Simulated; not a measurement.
# CrPdO₂ in the delafossite structure

**What was measured.** From “Magnetic structure of the conductive triangular-lattice antiferromagnet PdCrO2”, 2014, arxiv:1403.2804, for a powder of CrPdO2 at 300 K: lattice constant a 2.9228 ± 0.0002 Å; lattice constant c 18.093 ± 0.001 Å.

Computed with an electronic-structure code (plane waves, PAW, 420 eV cutoff): PBE+U (U_eff = 3.7 eV on Cr 3d), scalar-relativistic, collinear spin, Γ-centred 12×12×12 mesh, 0.05 eV Gaussian smearing. The datasets are the program's generated set soft_2.

```
Pd Cr O
1.0
     1.49906    0.86548    6.03796
    -1.49906    0.86548    6.03796
     0.00000   -1.73097    6.03796
Pd Cr O
1 1 2
Direct
  0.00000 0.00000 0.00000
  0.50000 0.50000 0.50000
  0.11132 0.11132 0.11132
  0.88868 0.88868 0.88868
```

The structure was built from a prototype; whether the compound forms in it isn't claimed.

Magnetic state: ferromagnetic, site spin moments Pd -0.08; Cr 2.50 μB.

The cell above was scaled in volume, and shape and atoms were relaxed at each volume within its symmetry. Energies are counted from the cell above.

| V (Å³/atom) | ΔE (meV/atom) | P from the stress (GPa) |
| --- | --- | --- |
| 11.281 | 10.14 | 7.16 |
| 11.516 | 2.45 | 3.40 |
| 11.751 | 0.00 | 0.02 |
| 11.986 | 2.22 | -3.01 |
| 12.221 | 8.67 | -5.72 |
| 12.573 | 25.27 | -9.28 |
| 12.926 | 49.09 | -12.30 |

Task: Do the energies and the pressures agree? Compare −ΔE/ΔV between neighbouring points (1 meV/Å³ = 0.1602 GPa) with the mean of their pressures.

Result: 
```json
{"interval (Å³/atom)": "11.28 to 11.52", "−ΔE/ΔV (GPa)": "5.2", "mean P (GPa)": "5.3"}
{"interval (Å³/atom)": "11.52 to 11.75", "−ΔE/ΔV (GPa)": "1.7", "mean P (GPa)": "1.7"}
{"interval (Å³/atom)": "11.75 to 11.99", "−ΔE/ΔV (GPa)": "-1.5", "mean P (GPa)": "-1.5"}
{"interval (Å³/atom)": "11.99 to 12.22", "−ΔE/ΔV (GPa)": "-4.4", "mean P (GPa)": "-4.4"}
{"interval (Å³/atom)": "12.22 to 12.57", "−ΔE/ΔV (GPa)": "-7.5", "mean P (GPa)": "-7.5"}
{"interval (Å³/atom)": "12.57 to 12.93", "−ΔE/ΔV (GPa)": "-10.8", "mean P (GPa)": "-10.8"}
```
They differ by 0.05 GPa at most.

Task: What do the two routes give for V0, B0 and B0′?

Result: A third-order Birch–Murnaghan fit of the energies: V0 = 11.75 Å³/atom, B0 = 160 GPa, B0′ = 4.5. A polynomial of P in ln V, with B = −dP/d ln V at P = 0: V0 = 11.75 Å³/atom, B0 = 160 GPa, B0′ = 4.4.

The largest spin moment goes from 2.46 to 2.59 μB along the curve.

B0·V0 = 159.6 GPa × 11.75 Å³ = 11.71 eV/atom sets the scale: near the minimum ΔE ≈ ½ B0 V0 x², with x = V/V0 − 1, and a pressure of 1.6 GPa squeezes the volume by about 1 %. At the ends of the curve: x = −4.0 % predicts 9.4 meV/atom and the run gives 10.1; x = +10.0 % predicts 58.4 meV/atom and the run gives 49.1. The lopsidedness is anharmonic: atoms resist being pushed together more than being pulled apart.

The site moment grows with the volume while the cell's moment hardly changes: with less mixing between neighbours the spin density draws onto the magnetic atoms.

**Against experiment.** Against the measured lattice constant a of CrPdO2, 2.9228 Å (300 K; powder; “Magnetic structure of the conductive triangular-lattice antiferromagnet PdCrO2”, 2014, arxiv:1403.2804), the calculated 2.998 Å is off by +2.6 %. 2 values of this kind are on record (2.9228 to 2.923 Å); this one was drawn at random, those with a stated uncertainty first. 1 more, off the median of the measured values, is set aside. Against the measured lattice constant c of CrPdO2, 18.093 Å (300 K; powder; “Magnetic structure of the conductive triangular-lattice antiferromagnet PdCrO2”, 2014, arxiv:1403.2804), the calculated 18.114 Å is off by +0.1 %. 3 values of this kind are on record (18.028 to 18.093 Å); this one was drawn at random among those near their median, those with a stated uncertainty first. The calculation is for a static lattice, without zero-point motion or thermal expansion.

With a Hubbard U or exact exchange the result depends on the state in which the open shell ends, and a lower one can't be excluded. Site moments are of spin, integrated over atomic spheres. The run is a metal.

The energy and stress routes describe the same equation of state, so the misfit with experiment is unlikely to come from the fitting. That misfit is strongly anisotropic: a is 2.6 % too long, while c is nearly right. In delafossite, c is set largely by the stiff, linear O–Pd–O links and the thickness of the CrO₂ layers, whereas a fixes the Cr–Cr and Pd–Pd distances within the planes. The excess therefore lies in the layers, probably through PBE underbinding, the U on Cr 3d or the imposed parallel spins, which the data can't separate. Because the equilibrium volume is too large, the bulk modulus is probably somewhat too low.

The Cr moment fits Cr³⁺ with a half-filled t₂g shell, reduced by covalency with oxygen and by the finite sphere. The ferromagnetic order, however, isn't that of the real compound, a noncollinear antiferromagnet at low temperature; a cell with a single Cr can't host that order. The curve thus supports a compressibility for the ferromagnetic state, but no magnetic ground state or exchange coupling.

Time and hardware: 7 of the runs behind this (inputs of 4 atoms) took 71 s to 2.1 min of wall time each (median 95 s), on 2 threads of Arm Neoverse V2. Launch command: `dft run input.yaml --threads 2 --pin off --max-ram 2662MiB --backend cpu --events-out ev --progress --plain --runs-dir out`. The machines were shared with other jobs. The program was a development build.
